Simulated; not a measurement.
Ag, one cell by several methods

```
Ag
1.0
     2.92230    0.00000    0.00000
    -1.46115    2.53079    0.00000
     0.00000    0.00000    4.70166
Ag
2
Direct
  0.33333 0.66667 0.25000
  0.66667 0.33333 0.75000
```

Atoms are numbered in the order listed.

Structure from Materials Project entry mp-10597 (possibly hypothetical), not relaxed further.

All numbers are computed: DFT, r2SCAN, PAW with the program's default frozen-core files, scalar-relativistic; DFT, r2SCAN, all-electron PAW with datasets made for the crystal, scalar-relativistic; DFT, r2SCAN, all-electron LAPW, scalar-relativistic.

For PAW: a Γ-centred 13×13×7 k mesh, Fermi–Dirac smearing of 0.03 eV, cutoff 500 eV, no spin polarisation; the PAW files were made with PBE, and the program remakes their frozen cores for this functional. The crystal-made all-electron datasets (AE datasets) take a cutoff of 260 eV at this cell. LAPW targets a basis error of 0.5 meV/atom. The runs share mesh, smearing and spin set-up. Plane-wave (PAW) pressures include the program's estimate of the Pulay term.

Stress and pressure are positive in compression.

Spin–orbit coupling is left out, which moves gradients at and beside heavy atoms by some per cent and at worst by a factor of two.

In a metal, gradients converge slowly with the k mesh: the values move by tens of per cent from one mesh to another, at times in sign, so only the comparison on one mesh counts.

Levels count from the Fermi level.

```tsv
quantity	PAW	AE datasets	LAPW
pressure (GPa)	-0.46	-0.40	-0.43
stress xx (GPa)	-1.59	-1.53	-1.56
stress zz (GPa)	1.79	1.85	1.84
highest filled level at A (eV)	-3.833	-3.832	-3.832
lowest empty level at A (eV)	11.625	11.621	11.621
highest filled level at M (eV)	-0.010	-0.012	-0.012
lowest empty level at M (eV)	1.376	1.377	1.377
highest filled level at L (eV)	-3.341	-3.341	-3.341
lowest empty level at L (eV)	0.767	0.763	0.763
field gradient Vzz at Ag1 (10²¹ V/m²)	-0.83	-0.83	–
```

PAW's pressure differs from the LAPW value by -0.04 GPa.

Run times: 3 timed runs behind this (inputs of 2 atoms) took 16 to 29 s of wall time each, on one thread (processor not recorded). The program was a development build.
